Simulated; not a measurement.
## From the elastic tensor of LiScS₂ to moduli and sound speeds

The calculation used DFT PBE, scalar-relativistic, plane waves, PAW. Cutoff 420 eV, 9×9×9 k-points (Γ-centred), fixed occupations. No spin polarisation.

It takes space group R-3m (No. 166, trigonal). The conventional cell has a = 3.694 Å, b = 3.694 Å, c = 18.262 Å, α = 90.00°, β = 90.00°, γ = 120.00°. Around Li (site symmetry -3m) lie 6 S at 2.65 Å. Around Sc (site symmetry -3m) lie 6 S at 2.59 Å. Around S (site symmetry 3m) lie 3 Sc at 2.59 Å and 3 Li at 2.65 Å.

Relaxed-ion constants (GPa, on the Cartesian axes of the calculation):
C11 = 129.3, C12 = 32.9, C13 = 23.9, C14 = -2.2, C22 = 129.3, C23 = 23.9, C24 = 2.2, C33 = 88.1, C44 = 24.6, C55 = 24.6, C56 = -2.2, C66 = 48.2 GPa; the others vanish.

Density 2.678 g/cm³; 4 atoms in 71.95 Å³.

The values that follow are for a polycrystal of randomly turned grains, by Hill's mean where one number stands.

With S = C⁻¹: B_V = (C11+C22+C33+2(C12+C13+C23))/9, G_V = (C11+C22+C33−C12−C13−C23+3(C44+C55+C66))/15, 1/B_R = S11+S22+S33+2(S12+S13+S23), 15/G_R = 4(S11+S22+S33−S12−S13−S23)+3(S44+S55+S66); Hill is their mean. Then v_l = √((B+4G/3)/ρ), v_t = √(G/ρ), v_m = [(2/v_t³+1/v_l³)/3]^(−1/3) and Θ = (ħ/k_B)·v_m·(6π²n/V)^(1/3) for n atoms in the volume V; E = 9BG/(3B+G), ν = (3B−2G)/(2(3B+G)) and A^U = 5G_V/G_R + B_V/B_R − 6.

- Bulk modulus, Voigt / Reuss / Hill: 56.4 / 54.1 / 55.3 GPa
- Shear modulus, Voigt / Reuss / Hill: 37.2 / 33.5 / 35.4 GPa
- Young's modulus: 87 GPa
- Poisson ratio: 0.236
- Pugh ratio B/G: 1.56
- Universal anisotropy index: 0.59
- Longitudinal and transverse sound speeds: 6185 and 3635 m/s
- Debye temperature from the mean sound speed: 458 K

Whether LiScS2 exists in this form wasn't checked.

The PBE elastic-constant run behind this (4 atoms in its input) took 4.6 min of wall time on one thread (processor not recorded). The program was a development build.
